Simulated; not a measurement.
Stiffness of YRh from strained cells

```xyz
2
Lattice="3.4070 0.0000 0.0000 0.0000 3.4070 0.0000 0.0000 0.0000 3.4070" Properties=species:S:1:pos:R:3 pbc="T T T"
Y     1.7035    1.7035    1.7035
Rh    0.0000    0.0000    0.0000
```

Atoms are numbered in the order listed.

The cell is COD entry 2310893, as deposited and not checked against the literature; nothing was relaxed.

Theory: DFT, PBE, all-electron LAPW, scalar-relativistic.

Numerical set-up: a Γ-centred 11×11×11 k mesh, Fermi–Dirac smearing of 0.05 eV, basis error target 1 meV/atom, no spin polarisation.

The unstrained cell is at 2.66 GPa. Large strains and very small stresses are left out. Each strain is applied once, with fractional coordinates held (clamped ions), and σ below is the change of stress, positive in tension. One finite strain gives stress–strain coefficients at this pressure with an error of the order of the strain times third-order constants, a few per cent for each per cent of strain. In a metal the k mesh adds noise of tens of per cent to soft shears.

(1) Estimate the stiffness probed by this change, and the stress that it gives: equal xy, yz and zx engineering shear strains of +1 %.

(2) With xy engineering shear strain of -4 %, the run gives σxy = -1.64 GPa and γxy = 2εxy = -0.0400. Which stiffness follows?

Results:

(1) σxy = 0.40 GPa and γxy = 2εxy = 0.0100, so C44 (clamped ions) = σxy/γxy = 40 GPa.

(2) C44 (clamped ions) = σxy/γxy = 41 GPa.

Time and hardware: 3 timed runs behind this (inputs of 2 atoms) took 20 to 64 s of wall time each, on one thread of Arm Neoverse V1 or Arm Neoverse V2. Launch command: `dft run input.yaml --threads 1 --pin off --max-ram 2048MiB --backend cpu --events-out ev --progress --plain --runs-dir out`. The hosts were shared with other jobs. The program was a development build.
